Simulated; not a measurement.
# How much do the gradients of TiSO5 depend on the method?

Cell: a Materials Project structure (computed, not necessarily an observed phase), taken as it stands.

Space group C2/c (No. 15); a = 5.1307, b = 13.7582, c = 9.4626 Å, β = 90.31°.

| site | Wyckoff | site symmetry | x | y | z |
| --- | --- | --- | --- | --- | --- |
| Ti1 | 4e | 2 | 0.5000 | 0.9125 | 0.7500 |
| Ti3 | 4d | -1 | 0.2500 | 0.7500 | 0.0000 |
| S | 8f | 1 | 0.2486 | 0.1080 | 0.9319 |
| O9 | 8f | 1 | 0.5105 | 0.6516 | 0.5858 |
| O13 | 8f | 1 | 0.7264 | 0.9309 | 0.9232 |
| O17 | 8f | 1 | 0.2763 | 0.0316 | 0.8287 |
| O21 | 8f | 1 | 0.7028 | 0.8295 | 0.6570 |
| O25 | 8f | 1 | 0.4464 | 0.1850 | 0.9084 |

One atom of each set is listed; the run and its k-mesh use a cell of 28 atoms with edges of 7.34, 7.34, 9.46 Å.

First run. Computed with an electronic-structure code: DFT, PBE, plane waves and PAW, scalar-relativistic, 420 eV cutoff, Γ-centred 4×4×3 k-points, Fermi–Dirac smearing 0.02 eV.

```json
{"site": "Ti1", "V_zz (10²¹ V/m²)": "5.33", "η": "0.70"}
{"site": "Ti3", "V_zz (10²¹ V/m²)": "-11.21", "η": "0.12"}
{"site": "S", "V_zz (10²¹ V/m²)": "-1.90", "η": "0.73"}
{"site": "O9", "V_zz (10²¹ V/m²)": "13.69", "η": "0.15"}
{"site": "O13", "V_zz (10²¹ V/m²)": "13.41", "η": "0.11"}
{"site": "O17", "V_zz (10²¹ V/m²)": "13.37", "η": "0.07"}
{"site": "O21", "V_zz (10²¹ V/m²)": "-1.41", "η": "0.64"}
{"site": "O25", "V_zz (10²¹ V/m²)": "13.43", "η": "0.02"}
```

Second run. The same atoms and settings, except that the functional is r2SCAN and the cutoff is 500 eV.

Q: What does the second run give?

A: 

| site | V_zz | η | change of V_zz |
| --- | --- | --- | --- |
| Ti1 | 5.19 | 0.69 | -0.14 |
| Ti3 | -11.13 | 0.11 | +0.08 |
| S | -2.03 | 0.74 | -0.13 |
| O9 | 14.12 | 0.15 | +0.43 |
| O13 | 13.84 | 0.10 | +0.43 |
| O17 | 13.78 | 0.06 | +0.41 |
| O21 | -1.59 | 0.31 | -0.18 |
| O25 | 13.90 | 0.02 | +0.47 |

The largest change of V_zz is on O25, from 13.43 to 13.90. In per cent, |V_zz| changes by -3 to -1 on Ti, +7 on S, +3 to +12 on O (all sites that start above 0.5). Where |V_zz| stays above 0.1, η moves most on O21, from 0.64 to 0.31.

For the first run: At this cell the PBE pressure is 7 GPa, so with PBE the cell would grow if it were relaxed. The entry's cell may itself be off. The largest force is 1.0 eV/Å, so the atoms aren't at the calculated equilibrium and relaxing them would move these values.
For the second run: The largest force is 0.4 eV/Å, so the atoms aren't at the calculated equilibrium and relaxing them would move these values.

Of two timed runs behind this (inputs of 28 atoms), the shorter took 45 s of wall time and the longer 78 s, on one thread of Intel Xeon 6975P-C (Granite Rapids). Launch command: `dft run input.yaml --threads 1 --pin off --max-ram 2560MiB --backend cpu --events-out ev --progress --plain --runs-dir out`. The hosts were shared, and the program was a development build.
